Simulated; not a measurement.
BiTe3: the effect of functional

Crystal: BiTe3.

```xyz
4
Lattice="2.1584 1.2462 8.2915 -2.1584 1.2462 8.2915 0.0000 -2.4923 8.2915" Properties=species:S:1:pos:R:3 pbc="T T T"
Bi    0.0000    0.0000   15.1097
Te    0.0000    0.0000    4.8461
Te    0.0000    0.0000    0.5652
Te    0.0000    0.0000   19.3157
```

The cell comes from a database or a generator and needn't be the stable form of this composition.

Alike in all runs:

```yaml
Program: an electronic-structure code
Task: band structure
Potentials_or_basis: all-electron LAPW, scalar-relativistic
Basis_error_allowed: 0.002 eV/atom
k_mesh: 7 × 7 × 7
Occupations: fermi-dirac, width 0.05 eV
Spin: no spin polarisation
```

```tsv
functional	cutoff	pressure (GPa)	largest force (eV/Å)
PBEsol	170 eV (chosen from the basis error)	-2.5	0.08
LDA	171 eV (chosen from the basis error)	?	?
r2SCAN	170 eV (chosen from the basis error)	-0.7	0.21
PBE	170 eV (chosen from the basis error)	0.0	0.07
```

What does the run with functional LDA give?

Pressure -3.5 GPa; largest force 0.12 eV/Å.

Time and hardware: 4 timed runs behind this (inputs of 4 atoms) needed 34 to 38 s of wall time each, on 2 threads of AMD EPYC 7R43 (Zen 3). For example: PBE band structure, 34 s; r2SCAN band structure, 38 s. Each time covers all that its run computed. The hosts were shared, and the program was a development build.
